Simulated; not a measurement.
## Relativistic treatment of KH

```xyz
2
Lattice="0.0000 2.8500 2.8500 2.8500 0.0000 2.8500 2.8500 2.8500 0.0000" Properties=species:S:1:pos:R:3 pbc="T T T"
K     0.0000    0.0000    0.0000
H     2.8500    2.8500    2.8500
```

Atoms are numbered in the order listed.

The cell is COD entry 9008653, as deposited and not checked against the literature; nothing was relaxed.

One fixed cell is solved with PBE by all-electron LAPW under different relativistic treatments. Pressure is positive in compression.

The runs use a Γ-centred 7×7×7 k mesh, Fermi–Dirac smearing of 0.02 eV, basis error target 0.25 meV/atom, no spin polarisation.

```csv
setting,P (GPa),gap over the k mesh and a high-symmetry path (eV),"lowest level at Γ above −25 eV, from the valence-band top or, without a gap, the Fermi level (eV)"
scalar-relativistic,?,3.43,-12.41
non-relativistic,?,3.45,-12.43
```

(1) Give the missing entry: row "non-relativistic", column "P (GPa)".

(2) What belongs in the row "scalar-relativistic", column "P (GPa)"?

Results:

(1) 0.02.

(2) -0.02.

Time and hardware: of two timed runs behind this (inputs of 2 atoms), the shorter took 2.3 s of wall time and the longer 2.6 s, on one thread of Arm Neoverse V1 or Intel Xeon 6975P-C (Granite Rapids). The hosts were shared, and the program was a development build.
